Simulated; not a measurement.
SrCu2As2:

```
Sr As Cu
1.0
    -2.09277    2.09277    5.41093
     2.09277   -2.09277    5.41093
     2.09277    2.09277   -5.41093
Sr As Cu
1 2 2
Direct
  0.00000 0.00000 0.00000
  0.37027 0.37027 0.00000
  0.62973 0.62973 0.00000
  0.75000 0.25000 0.50000
  0.25000 0.75000 0.50000
```

The cell is a database's computed one.

| Item | Value |
| --- | --- |
| Program | unnamed code |
| Task | relaxation of cell and atoms |
| Functional | LDA |
| Potentials or basis | built-in PAW |
| Cutoff | 420 eV (not typed: the program's choice for these potentials) |
| k mesh | 7 × 7 × 7 |
| Occupations | fermi-dirac, width 0.05 eV |
| Spin | no spin polarisation |

At the start: volume 18.96 Å³/atom.

Task: Where does the relaxation end?

Result: It ends after 7 steps and the volume is 17.85 Å³/atom (-5.9 %); space group I4/mmm (No. 139, to 0.05 Å).

Step by step:
```tsv
step	energy change (eV)	largest force (eV/Å)	volume (Å³)
1	0.0000	0.1947	94.79
2	-0.0912	0.2881	88.84
3	-0.0993	0.0998	89.07
4	-0.1015	0.0012	89.03
5	-0.1020	0.0119	89.14
6	-0.1021	0.0011	89.23
7	-0.1007	0.0013	89.23
```

Final structure:
```xyz
5
Lattice="-2.0287 2.0287 5.4201 2.0287 -2.0287 5.4201 2.0287 2.0287 -5.4201" Properties=species:S:1:pos:R:3 pbc="T T T"
Sr    0.0000    0.0000    0.0000
As    0.0000    0.0000    4.0149
As    0.0000    0.0000    6.8253
Cu    0.0000    2.0287    2.7101
Cu    2.0287    0.0000    2.7101
```

Caveat: the plane-wave basis is chosen anew once the cell has moved, so the energies of steps on either side of that aren't comparable; the PAW data sets come from PBE, with cores solved anew for the run's functional, which leaves a small shift of forces and pressure.

Run time: the LDA cell relaxation behind this (5 atoms in its input) took 48 s of wall time on 2 threads of Arm Neoverse V1, with a peak memory of 0.47 GiB. The command was `dft run input.yaml --threads 2 --pin off --max-ram 5632MiB --backend cpu --events-out ev --progress --plain --runs-dir out`. The host was shared with other jobs. The program was a development build.
